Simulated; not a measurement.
Crystal: LaC2.

```xyz
3
Lattice="-1.9670 1.9670 3.2860 1.9670 -1.9670 3.2860 1.9670 1.9670 -3.2860" Properties=species:S:1:pos:R:3 pbc="T T T"
La    0.0000    0.0000    0.0000
C     0.0000    0.0000    3.9235
C     0.0000    0.0000    2.6485
```

Base run:

- Program: an electronic-structure code
- Functional: LDA
- Potentials or basis: built-in PAW
- Cutoff: 420 eV
- Density cutoff: 1680 eV
- k mesh: 10 × 10 × 10
- Occupations: fermi-dirac, width 0.05 eV
- Spin: no spin polarisation

Its results: band gap on the k mesh none (metal or under the smearing width); pressure -3.8 GPa; largest force 0.778 eV/Å.

After a change of settings the same cell gave: band gap on the k mesh none (metal or under the smearing width); pressure -1.1 GPa; largest force 1.296 eV/Å. Which change was it?
A. functional from LDA to PBEsol
B. k mesh from 10 × 10 × 10 to 7 × 7 × 7; spin from no spin polarisation to spin-orbit coupling, no magnetisation; potential files from those of the base run to others of the same set
C. functional from LDA to r2SCAN; cutoff from 420 eV to 500 eV; density cutoff from 1680 eV to 2000 eV
D. k mesh from 10 × 10 × 10 to 6 × 6 × 6

A.

PBEsol binds less tightly than LDA, so the same cell stands under more pressure.

Caveats: the PAW data sets come from PBE, with cores solved anew for the run's functional, which leaves a small shift of forces and pressure; forces of over 1 eV/Å show positions far from the minimum, so gaps and moduli don't describe the material at rest (some runs).

Not every run made on this cell is shown here.

Run times: 14 timed runs behind this (inputs of 3 atoms) needed 1.5 s to 5 min of wall time each (median 9.5 s), on 2 threads of various AMD EPYC, Arm Neoverse and Intel Xeon processors. Among them: PBEsol band structure, 1.5 s; LDA band structure, 2.4 s; r2SCAN band structure, 9 s; LDA band structure with spin-orbit coupling, 9.9 s. This isn't a like-for-like benchmark. The hosts were shared with other jobs. The program was a development build.
